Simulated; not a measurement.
The system is CoO.

```xyz
4
Lattice="3.1976 0.0000 0.0000 -1.5988 2.7692 0.0000 0.0000 0.0000 5.2287" Properties=species:S:1:pos:R:3 pbc="T T T"
Co    0.0000    1.8462    2.6319
Co    0.0000    0.0000    0.0182
O     0.0000    1.8462    4.5571
O     0.0000    0.0000    1.9430
```

Measurements of this composition are mostly on another form, of space group No. 225.

Program: an electronic-structure code. Alike in all runs: potentials or basis all-electron LAPW, scalar-relativistic; spin collinear, ferromagnetic start; cell as given; k mesh 10 × 10 × 5; smearing fermi-dirac 0.05 eV.

Order these runs on this cell by their pressure, lowest first.
A. level LDA; cutoff (eV) 414; basis error allowed 0.002 eV/atom
B. level PBEsol; cutoff (eV) 448; basis error allowed 0.001 eV/atom
C. level r2SCAN; cutoff (eV) 414; basis error allowed 0.002 eV/atom

A (-18.0 GPa), B (-9.6 GPa), C (0.7 GPa).

Not every run made on this cell is shown here.

Cost: 3 timed runs behind this (inputs of 4 atoms) needed 24 s to 1.7 min of wall time each, on 4 threads of AMD EPYC 9R45 (Zen 5) or Arm Neoverse V2. The hosts were shared with other jobs. The program was a development build.
